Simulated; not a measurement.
## YSi2Rh2 (I4/mmm) under several functionals

Plane-wave DFT with scalar-relativistic PAW potentials. The same structure was relaxed (cell and atoms, symmetry kept) in separate runs at each level. No spin polarisation.

```tsv
level	cutoff (eV)	k mesh	V (Å³/atom)	a (Å)	c (Å)
PBE+D3(BJ)	420	12×12×12	15.950	4.015	9.895
r2SCAN	500	12×12×12	16.251	4.040	9.954
PBE	420	12×12×12	16.471	4.058	10.005
```

Question: Where does LDA (420 eV, k mesh 12×12×12) fall?

Answer: V (Å³/atom) 15.632, a (Å) 3.984, c (Å) 9.847. Its volume is the smallest of the set. The usual order of volumes, LDA < PBE, holds here (15.632, 16.471 Å³/atom). As a rule LDA overbinds; PBE's gradient term for exchange weakens bonds. Adding D3 to PBE changes the volume by -3.2 %; the term is attractive, so it pulls cells in. In metals the pairwise form ignores screening by the conduction electrons and often pulls in too far. r2SCAN lies 1.3 % under PBE in volume.

Cost: 4 runs of about 11 core-minutes in all, on Arm Neoverse V1, Intel Xeon Platinum 8259CL (Skylake/Cascade Lake) (shared hosts).